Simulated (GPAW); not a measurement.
# CrB2 (P6/mmm) in GPAW: further runs

The runs below take CrB2 through single point, with PBEsol, LDA.

All numbers are computed with GPAW 26.7.0; they aren't measurements. Logs are shortened: lines on timing, memory, paths and dates and some standing lists are left out, and cuts for length are marked. The log counts tension as positive stress, the text compression.

## (1) Starting point

The structure is hexagonal, space group P6/mmm (No. 191). The conventional cell has a = 2.970 Å, b = 2.970 Å, c = 3.070 Å, α = 90.00°, β = 90.00°, γ = 120.00°. Cr (site symmetry 6/mmm) has 12 B at 2.30 Å as nearest neighbours. B (site symmetry -6m2) is surrounded by 3 B at 1.71 Å.

## (2) Single point, PBEsol, collinear spin, ferromagnetic start

The input, run.py:

```python
from ase.dft.bandgap import bandgap
from ase.io import read, write
from ase.units import GPa
from gpaw import GPAW, PW, setup_paths

setup_paths.insert(0, '.')

atoms = read('CrB2.cif')
atoms.set_initial_magnetic_moments([4.0, 0.0, 0.0])

calc = GPAW(mode=PW(600),
            xc='PBEsol',
            kpts={'size': (8, 8, 7), 'gamma': True},
            occupations={'name': 'fermi-dirac', 'width': 0.05},
            nbands=16,
            maxiter=120,
            txt='gpaw.txt')
atoms.calc = calc
energy = atoms.get_potential_energy()
forces = atoms.get_forces()
stress = atoms.get_stress()
calc.write('gs.gpw')
write('result.traj', atoms)
print(f'Energy: {energy:.6f} eV')
print('Forces (eV/A):')
print(forces.round(4))
print('Stress (GPa):', (stress / GPa).round(3))
print('Moments:', calc.get_magnetic_moments().round(3))
print('Fermi level:', round(calc.get_fermi_level(), 4), 'eV')
print(f'Gap: {bandgap(calc)[0]:.4f} eV, direct: {bandgap(calc, direct=True)[0]:.4f} eV')
```

The input, CrB2.cif:

```cif
data_CrB2
_cell_length_a 2.97000000
_cell_length_b 2.97000000
_cell_length_c 3.07000000
_cell_angle_alpha 90.00000000
_cell_angle_beta 90.00000000
_cell_angle_gamma 120.00000000
_space_group_name_H-M_alt 'P6/mmm'
_space_group_name_Hall '-P 6 2'
_space_group_IT_number 191
loop_
_space_group_symop_operation_xyz
'x,y,z'
'-x,-y,-z'
'x-y,x,z'
'-x+y,-x,-z'
'-y,x-y,z'
'y,-x+y,-z'
'-x,-y,z'
'x,y,-z'
'-x+y,-x,z'
'x-y,x,-z'
'y,-x+y,z'
'-y,x-y,-z'
'-y,-x,-z'
'y,x,z'
'-x,-x+y,-z'
'x,x-y,z'
'-x+y,y,-z'
'x-y,-y,z'
'y,x,-z'
'-y,-x,z'
'x,x-y,-z'
'-x,-x+y,z'
'x-y,-y,-z'
'-x+y,y,z'
loop_
_atom_site_label
_atom_site_type_symbol
_atom_site_symmetry_multiplicity
_atom_site_Wyckoff_symbol
_atom_site_fract_x
_atom_site_fract_y
_atom_site_fract_z
_atom_site_occupancy
Cr1 Cr 1 a 0.0000000000 0.0000000000 0.0000000000 1
B1 B 2 d 0.6666666667 0.3333333333 0.5000000000 1
```

Potentials or basis: PAW data sets generated in the run's folder for this functional, pw.

The run is started by

```
gpaw-setup -f PBEsol B Cr
OMP_NUM_THREADS=1 python run.py
```

gpaw.txt:

```text
__  _  _
 | _ |_)|_||  |
 |__||  | ||/\| - 26.7.0

Input parameters:
  mode=PW(ecut=600.0),
  kpts=MonkhorstPack(size=(8, 8, 7), gamma=True),
  maxiter=120,
  nbands=16,
  occupations=Occupations(name='fermi-dirac', width=0.05),
  xc=XC(name='PBEsol')

Diagonalizing LCAO Hamiltonian
Converting LCAO to pw mode

        B
           B

       Cr

Atoms  # Å, Bohr magnetons
|   | symbol |         x |        y |        z |    initial magnetic moments |
|---|--------|-----------|----------|----------|-----------------------------|
| 0 |     Cr |  0.000000 | 0.000000 | 0.000000 | ( 0.0000,  0.0000,  4.0000) |
| 1 |      B |  1.485000 | 0.857365 | 1.535000 | ( 0.0000,  0.0000,  0.0000) |
| 2 |      B | -0.000000 | 1.714730 | 1.535000 | ( 0.0000,  0.0000,  0.0000) |

Unit cell  # Å
| periodic |         x |        y |        z |  lengths |     angles |
|----------|-----------|----------|----------|----------|------------|
|      yes |  2.970000 | 0.000000 | 0.000000 | 2.970000 |  90.000000 |
|      yes | -1.485000 | 2.572095 | 0.000000 | 2.970000 |  90.000000 |
|      yes |  0.000000 | 0.000000 | 3.070000 | 3.070000 | 120.000000 |

Number of symmetries: 24
Symmetry operations  # r_c * U_cc + t_c -> r_c
|    | kind |            matrix            |
|----|------|------------------------------|
|  0 |  σ   |  1, 1, 0,  0,-1, 0,  0, 0, 1 |
|  1 |  C2  |  1, 1, 0,  0,-1, 0,  0, 0,-1 |
|  2 |  C6  |  1, 1, 0, -1, 0, 0,  0, 0, 1 |
|  3 |  S6  |  1, 1, 0, -1, 0, 0,  0, 0,-1 |
|  4 |  E   |  1, 0, 0,  0, 1, 0,  0, 0, 1 |
|  5 |  σ   |  1, 0, 0,  0, 1, 0,  0, 0,-1 |
|  6 |  σ   |  1, 0, 0, -1,-1, 0,  0, 0, 1 |
|  7 |  C2  |  1, 0, 0, -1,-1, 0,  0, 0,-1 |
|  8 |  σ   |  0, 1, 0,  1, 0, 0,  0, 0, 1 |
|  9 |  C2  |  0, 1, 0,  1, 0, 0,  0, 0,-1 |
| 10 |  C3  |  0, 1, 0, -1,-1, 0,  0, 0, 1 |
| 11 |  S3  |  0, 1, 0, -1,-1, 0,  0, 0,-1 |
| 12 |  C6  |  0,-1, 0,  1, 1, 0,  0, 0, 1 |
| 13 |  S6  |  0,-1, 0,  1, 1, 0,  0, 0,-1 |
| 14 |  σ   |  0,-1, 0, -1, 0, 0,  0, 0, 1 |
| 15 |  C2  |  0,-1, 0, -1, 0, 0,  0, 0,-1 |
| 16 |  σ   | -1, 0, 0,  1, 1, 0,  0, 0, 1 |
| 17 |  C2  | -1, 0, 0,  1, 1, 0,  0, 0,-1 |
| 18 |  C2  | -1, 0, 0,  0,-1, 0,  0, 0, 1 |
| 19 |  i   | -1, 0, 0,  0,-1, 0,  0, 0,-1 |
| 20 |  C3  | -1,-1, 0,  1, 0, 0,  0, 0, 1 |
| 21 |  S3  | -1,-1, 0,  1, 0, 0,  0, 0,-1 |
| 22 |  σ   | -1,-1, 0,  0, 1, 0,  0, 0, 1 |
| 23 |  C2  | -1,-1, 0,  0, 1, 0,  0, 0,-1 |

BZ-sampling:
  Number of BZ points: 448
  Number of IBZ points: 40

  Monkhorst-Pack size: [8, 8, 7]
  Monkhorst-Pack shift: [0.0625, 0.0625, 0.0]

K-points  # in reciprocal-cell coordinates
|     |                                coordinates |     weight |
|-----|--------------------------------------------|------------|
|   0 | (  0.00000000,   0.00000000,   0.00000000) | 0.00223214 |
|   1 | (  0.00000000,   0.00000000,   0.14285714) | 0.00446429 |
|   2 | (  0.00000000,   0.00000000,   0.28571429) | 0.00446429 |
|   3 | (  0.00000000,   0.00000000,   0.42857143) | 0.00446429 |
|   4 | (  0.12500000,   0.00000000,   0.00000000) | 0.01339286 |
|   5 | (  0.12500000,   0.00000000,   0.14285714) | 0.02678571 |
|   6 | (  0.12500000,   0.00000000,   0.28571429) | 0.02678571 |
[... 79 lines left out ...]
Reference energy: -29884.838803  # eV

eigensolver:
  PPCG
  Converge bands: occupied
  niter=2

density mixing:
  MSR1-Mixer
  Pratt-step length: 0.05
  Maximum mixing coefficient: 0.75
  Old densities: 10
  SVD Regularization: 0.005
  Good broyden scale: 1.0
  Trust region scale: 1.0
  Backstep threshold: 4.0
  History deletion threshold: 6.0
  Fourier metric: weight=20.0, sigma=0.015

occupation numbers:
  Fermi-Dirac:
    width: 0.0500  # eV

poisson solver:
  ecut: 4800.0  # eV

xc functional:
  name: PBEsol with 2 nearest neighbor stencil

convergence criteria:
- Maximum [total energy] change in last 3 cyles: 0.0005 eV / valence electron
- Maximum integral of absolute [dens]ity change: 0.0001 electrons / valence electron
- Maximum integral of absolute [eigenst]ate change: 4e-08 eV^2 / valence electron
maximum number of iterations: 120

SCF iterations
|iter     | |      energy | eigst |  dens |  magmom |
|---------|-|-------------|-------|-------|---------|
|iter:   1| |  -25.441262 | +0.26 |       |  +3.9958|
|iter:   2| |  -25.243119 | -1.69 | -0.54 |  +3.8976|
|iter:   3| |  -25.092655 | -1.65 | -0.59 |  +3.1237|
|iter:   4| |  -25.224229 | -2.41 | -0.91 |  +2.4954|
|iter:   5| |  -25.285182 | -2.72 | -1.14 |  +1.9613|
|iter:   6| |  -25.288770 | -2.41 | -1.49 |  +0.7927|
|iter:   7| |  -25.321926 | -2.95 | -1.31 |  +1.1475|
|iter:   8| |  -25.325232 | -3.81 | -1.82 |  +1.1957|
|iter:   9| |  -25.326062c| -4.47 | -2.28 |  +1.2049|
|iter:  10| |  -25.326262c| -5.03 | -2.97 |  +1.1770|
|iter:  11| |  -25.326281c| -6.16 | -3.60 |  +1.1724|
|iter:  12| |  -25.326278c| -7.26 | -3.88 |  +1.1738|
|iter:  13| |  -25.326275c| -7.88c| -4.36c|  +1.1748|

Converged in 13 steps
Energy contributions relative to reference atoms: (reference = -29884.838803)

Energy contributions:
  Kinetic:          -2.712390
  Coulomb:          -0.171148
  Zero:              0.240356
  External:          0.000000
  Xc:              -22.674784
  Entropy:          -0.016617
  Spinorbit:         0.000000
  ----------------------------
  Free energy:     -25.334584
  Extrapolated:    -25.326275

dipole moment: (-3.641073, -6.306523, -7.527335)  # |e|*Ang

Total magnetic moment: (0.000000, 0.000000, 1.174784)

Local magnetic moments
|        x |        y |         z |
|----------|----------|-----------|
| 0.000000 | 0.000000 |  1.149734 |  # Cr   0
| 0.000000 | 0.000000 | -0.007602 |  # B    1
| 0.000000 | 0.000000 | -0.007602 |  # B    2

Fermi level: 11.895
Eigenvalues  # (at kpt = [0.000, 0.000, 0.000])
| band index |      eig [eV] | occ [0-1] |      eig [eV] | occ [0-1] |
|------------|---------------|-----------|---------------|-----------|
|          0 |        -2.798 |     1.000 |        -2.732 |     1.000 |
|          1 |         8.093 |     1.000 |         8.511 |     1.000 |
|          2 |         8.093 |     1.000 |         8.511 |     1.000 |
|          3 |         8.233 |     1.000 |         9.184 |     1.000 |
|          4 |         9.156 |     1.000 |         9.370 |     1.000 |
|          5 |        11.415 |     1.000 |        12.269 |     0.001 |
|          6 |        11.415 |     1.000 |        12.269 |     0.001 |
|          7 |        13.982 |     0.000 |        14.604 |     0.000 |
|          8 |        13.983 |     0.000 |        14.605 |     0.000 |
|          9 |        17.170 |     0.000 |        17.245 |     0.000 |
|         10 |        17.170 |     0.000 |        17.245 |     0.000 |
|         11 |        19.292 |     0.000 |        19.250 |     0.000 |
|         12 |        19.860 |     0.000 |        20.524 |     0.000 |
|         13 |        22.028 |     0.000 |        21.955 |     0.000 |
|        ... |               |           |               |           |
|         15 |        22.962 |     0.000 |        23.760 |     0.000 |

No gap
No difference between direct/indirect transitions

Forces  # eV/Ang
|       x |        y |       z |
|---------|----------|---------|
| 0.00000 |  0.00000 | 0.00000 |  # Cr   0
| 0.00000 |  0.00000 | 0.00000 |  # B    1
| 0.00000 | -0.00000 | 0.00000 |  # B    2

Stress tensor  # eV/Ang^3
|         x |         y |        z |
|-----------|-----------|----------|
|  0.050367 | -0.000000 | 0.000000 |
| -0.000000 |  0.050367 | 0.000000 |
|  0.000000 |  0.000000 | 0.082406 |

# Writing to gs.gpw (mode='')
```

stdout:

```text
Energy: -25.326275 eV
Forces (eV/A):
[[ 0.  0.  0.]
 [ 0.  0.  0.]
 [ 0. -0.  0.]]
Stress (GPa): [ 8.07   8.07  13.203  0.     0.    -0.   ]
Moments: [ 1.15  -0.008 -0.008]
Fermi level: 11.8945 eV
Gap: 0.0000 eV, direct: 0.0000 eV
```

Run time: 68 s. Hardware: 1 thread of Intel Xeon at 2.50GHz (Skylake/Cascade Lake), shared host; peak memory 0.16 GiB.

Results:

| Quantity | Value |
| --- | --- |
| Free energy | -25.3346 eV |
| Pressure | -9.8 GPa |
| Band gap on the k mesh | none (metal or under the smearing width) |
| Net moment | 1.17 μB per cell |
| Site moments | Cr +1.15; B -0.01 μB |

Levels at points of the mesh, in eV from the Fermi level:
Spin up:
| k point | band 5 | band 6 | band 7 | band 8 | band 9 | band 10 |
| --- | --- | --- | --- | --- | --- | --- |
| (0.00, 0.00, 0.00) | -2.74 | -0.48 | -0.48 | 2.09 | 2.09 | 5.28 |
| (0.50, 0.50, 0.00) | -3.74 | -0.85 | -0.05 | 0.44 | 3.46 | 5.69 |
Spin down:
```csv
k point,band 1,band 2,band 3,band 4,band 5,band 6,band 7,band 8,band 9,band 10
"(0.00, 0.00, 0.00)",-14.63,-3.38,-3.38,-2.71,-2.52,0.37,0.37,2.71,2.71,5.35
"(0.50, 0.50, 0.00)",-10.28,-10.28,-4.01,-3.64,-2.84,-0.03,1.07,1.82,3.47,6.16
```

Caveat: the cutoff is short for stress and forces, so pressures can be off by a GPa or more; the moment fell far below its start of 4 μB, so a state of higher moment may lie lower in energy; a cell with one magnetic atom can't hold antiferromagnetic order, which such compounds often take.

## (3) Single point, LDA, collinear spin, ferromagnetic start

run.py: that of step 2 with these lines changed.

```diff
@@ -1,13 +1,19 @@
+from ase import Atoms
 from ase.dft.bandgap import bandgap
-from ase.io import read, write
+from ase.io import write
 from ase.units import GPa
-from gpaw import GPAW, PW, setup_paths
+from gpaw import GPAW, PW
 
-setup_paths.insert(0, '.')
-
-atoms = read('CrB2.cif')
+atoms = Atoms(['Cr', 'B', 'B'],
+              cell=[[2.97, 0.0, 0.0],
+                    [-1.485, 2.5720954492, 0.0],
+                    [0.0, 0.0, 3.07]],
+              scaled_positions=[[0.0, 0.0, 0.0],
+                                [0.6666666667, 0.3333333333, 0.5],
+                                [0.3333333333, 0.6666666667, 0.5]],
+              pbc=True)
 atoms.set_initial_magnetic_moments([4.0, 0.0, 0.0])
 
-calc = GPAW(mode=PW(600),
-            xc='PBEsol',
+calc = GPAW(mode=PW(550),
+            xc='LDA',
             kpts={'size': (8, 8, 7), 'gamma': True},
```

Potentials or basis: the program's PAW data sets (release 1.2.1) made for this functional, pw.

The run is started by

```
OMP_NUM_THREADS=1 python run.py
```

gpaw.txt:

```text
__  _  _
 | _ |_)|_||  |
 |__||  | ||/\| - 26.7.0

Input parameters:
  mode=PW(ecut=550.0),
  kpts=MonkhorstPack(size=(8, 8, 7), gamma=True),
  maxiter=120,
  nbands=16,
  occupations=Occupations(name='fermi-dirac', width=0.05),
  xc=XC(name='LDA')

Diagonalizing LCAO Hamiltonian
Converting LCAO to pw mode

        B
           B

       Cr

Atoms  # Å, Bohr magnetons
|   | symbol |         x |        y |        z |    initial magnetic moments |
|---|--------|-----------|----------|----------|-----------------------------|
| 0 |     Cr |  0.000000 | 0.000000 | 0.000000 | ( 0.0000,  0.0000,  4.0000) |
| 1 |      B |  1.485000 | 0.857365 | 1.535000 | ( 0.0000,  0.0000,  0.0000) |
| 2 |      B | -0.000000 | 1.714730 | 1.535000 | ( 0.0000,  0.0000,  0.0000) |

Unit cell  # Å
| periodic |         x |        y |        z |  lengths |     angles |
|----------|-----------|----------|----------|----------|------------|
|      yes |  2.970000 | 0.000000 | 0.000000 | 2.970000 |  90.000000 |
|      yes | -1.485000 | 2.572095 | 0.000000 | 2.970000 |  90.000000 |
|      yes |  0.000000 | 0.000000 | 3.070000 | 3.070000 | 120.000000 |

Number of symmetries: 24
Symmetry operations  # r_c * U_cc + t_c -> r_c
|    | kind |            matrix            |
|----|------|------------------------------|
|  0 |  σ   |  1, 1, 0,  0,-1, 0,  0, 0, 1 |
|  1 |  C2  |  1, 1, 0,  0,-1, 0,  0, 0,-1 |
|  2 |  C6  |  1, 1, 0, -1, 0, 0,  0, 0, 1 |
|  3 |  S6  |  1, 1, 0, -1, 0, 0,  0, 0,-1 |
|  4 |  E   |  1, 0, 0,  0, 1, 0,  0, 0, 1 |
|  5 |  σ   |  1, 0, 0,  0, 1, 0,  0, 0,-1 |
|  6 |  σ   |  1, 0, 0, -1,-1, 0,  0, 0, 1 |
|  7 |  C2  |  1, 0, 0, -1,-1, 0,  0, 0,-1 |
|  8 |  σ   |  0, 1, 0,  1, 0, 0,  0, 0, 1 |
|  9 |  C2  |  0, 1, 0,  1, 0, 0,  0, 0,-1 |
| 10 |  C3  |  0, 1, 0, -1,-1, 0,  0, 0, 1 |
| 11 |  S3  |  0, 1, 0, -1,-1, 0,  0, 0,-1 |
| 12 |  C6  |  0,-1, 0,  1, 1, 0,  0, 0, 1 |
| 13 |  S6  |  0,-1, 0,  1, 1, 0,  0, 0,-1 |
| 14 |  σ   |  0,-1, 0, -1, 0, 0,  0, 0, 1 |
| 15 |  C2  |  0,-1, 0, -1, 0, 0,  0, 0,-1 |
| 16 |  σ   | -1, 0, 0,  1, 1, 0,  0, 0, 1 |
| 17 |  C2  | -1, 0, 0,  1, 1, 0,  0, 0,-1 |
| 18 |  C2  | -1, 0, 0,  0,-1, 0,  0, 0, 1 |
| 19 |  i   | -1, 0, 0,  0,-1, 0,  0, 0,-1 |
| 20 |  C3  | -1,-1, 0,  1, 0, 0,  0, 0, 1 |
| 21 |  S3  | -1,-1, 0,  1, 0, 0,  0, 0,-1 |
| 22 |  σ   | -1,-1, 0,  0, 1, 0,  0, 0, 1 |
[... 130 lines left out ...]
- Maximum integral of absolute [eigenst]ate change: 4e-08 eV^2 / valence electron
maximum number of iterations: 120

SCF iterations
|iter     | |      energy | eigst |  dens |  magmom |
|---------|-|-------------|-------|-------|---------|
|iter:   1| |  -26.660790 | +0.46 |       |  +3.9963|
|iter:   2| |  -26.451703 | -1.67 | -0.53 |  +3.8967|
|iter:   3| |  -26.262246 | -1.33 | -0.58 |  +3.0716|
|iter:   4| |  -26.386735 | -2.22 | -0.92 |  +2.4275|
|iter:   5| |  -26.456131 | -2.61 | -1.09 |  +1.7944|
|iter:   6| |  -26.483195 | -2.89 | -1.56 |  +1.2074|
|iter:   7| |  -26.496328 | -2.97 | -1.58 |  +0.9883|
|iter:   8| |  -26.501915 | -3.15 | -1.86 |  +0.8306|
|iter:   9| |  -26.502191c| -4.26 | -2.32 |  +0.8295|
|iter:  10| |  -26.502107c| -4.96 | -2.85 |  +0.8661|
|iter:  11| |  -26.502175c| -5.34 | -2.99 |  +0.8439|
|iter:  12| |  -26.502178c| -6.43 | -3.62 |  +0.8392|
|iter:  13| |  -26.502174c| -7.24 | -3.66 |  +0.8409|
|iter:  14| |  -26.502173c| -7.66c| -4.25c|  +0.8420|

Converged in 14 steps
Energy contributions relative to reference atoms: (reference = -29851.911930)

Energy contributions:
  Kinetic:          -1.717217
  Coulomb:          -1.214844
  Zero:              0.125852
  External:          0.000000
  Xc:              -23.687031
  Entropy:          -0.017864
  Spinorbit:         0.000000
  ----------------------------
  Free energy:     -26.511105
  Extrapolated:    -26.502173

dipole moment: (-3.653867, -6.328683, -7.553786)  # |e|*Ang

Total magnetic moment: (0.000000, 0.000000, 0.841959)

Local magnetic moments
|        x |        y |         z |
|----------|----------|-----------|
| 0.000000 | 0.000000 |  0.815583 |  # Cr   0
| 0.000000 | 0.000000 | -0.004174 |  # B    1
| 0.000000 | 0.000000 | -0.004174 |  # B    2

Fermi level: 11.712
Eigenvalues  # (at kpt = [0.000, 0.000, 0.000])
| band index |      eig [eV] | occ [0-1] |      eig [eV] | occ [0-1] |
|------------|---------------|-----------|---------------|-----------|
|          0 |        -2.857 |     1.000 |        -2.794 |     1.000 |
|          1 |         7.943 |     1.000 |         8.215 |     1.000 |
|          2 |         7.943 |     1.000 |         8.215 |     1.000 |
|          3 |         8.204 |     1.000 |         8.950 |     1.000 |
|          4 |         8.977 |     1.000 |         9.019 |     1.000 |
|          5 |        11.276 |     1.000 |        11.887 |     0.030 |
|          6 |        11.276 |     1.000 |        11.887 |     0.030 |
|          7 |        13.819 |     0.000 |        14.219 |     0.000 |
|          8 |        13.819 |     0.000 |        14.219 |     0.000 |
|          9 |        16.994 |     0.000 |        17.069 |     0.000 |
|         10 |        16.994 |     0.000 |        17.069 |     0.000 |
|         11 |        17.924 |     0.000 |        18.183 |     0.000 |
|         12 |        19.231 |     0.000 |        19.235 |     0.000 |
|         13 |        19.853 |     0.000 |        20.294 |     0.000 |
|        ... |               |           |               |           |
|         15 |        20.520 |     0.000 |        21.654 |     0.000 |

No gap
No difference between direct/indirect transitions

Forces  # eV/Ang
|       x |        y |       z |
|---------|----------|---------|
| 0.00000 |  0.00000 | 0.00000 |  # Cr   0
| 0.00000 |  0.00000 | 0.00000 |  # B    1
| 0.00000 | -0.00000 | 0.00000 |  # B    2

Stress tensor  # eV/Ang^3
|         x |         y |        z |
|-----------|-----------|----------|
|  0.112849 | -0.000000 | 0.000000 |
| -0.000000 |  0.112849 | 0.000000 |
|  0.000000 |  0.000000 | 0.146376 |

# Writing to gs.gpw (mode='')
```

stdout:

```text
Energy: -26.502173 eV
Forces (eV/A):
[[ 0.  0.  0.]
 [ 0.  0.  0.]
 [ 0. -0.  0.]]
Stress (GPa): [18.08  18.08  23.452  0.     0.    -0.   ]
Moments: [ 0.816 -0.004 -0.004]
Fermi level: 11.7123 eV
Gap: 0.0000 eV, direct: 0.0000 eV
```

Run time: 35 s. Hardware: 1 thread of Arm Neoverse V1, shared host; peak memory 0.15 GiB.

The run converged, but some of its settings lie outside the range that counts as converged, so its numbers aren't taken as properties of the crystal.

Results:

```
Free energy            : -26.5111 eV
Pressure               : -19.9 GPa
Band gap on the k mesh : none (metal or under the smearing width)
Net moment             : 0.84 μB per cell
Site moments           : Cr +0.82; B -0.00 μB
```

Caveat: the cutoff is short for stress and forces, so pressures can be off by a GPa or more; the moment fell far below its start of 4 μB, so a state of higher moment may lie lower in energy; a cell with one magnetic atom can't hold antiferromagnetic order, which such compounds often take.
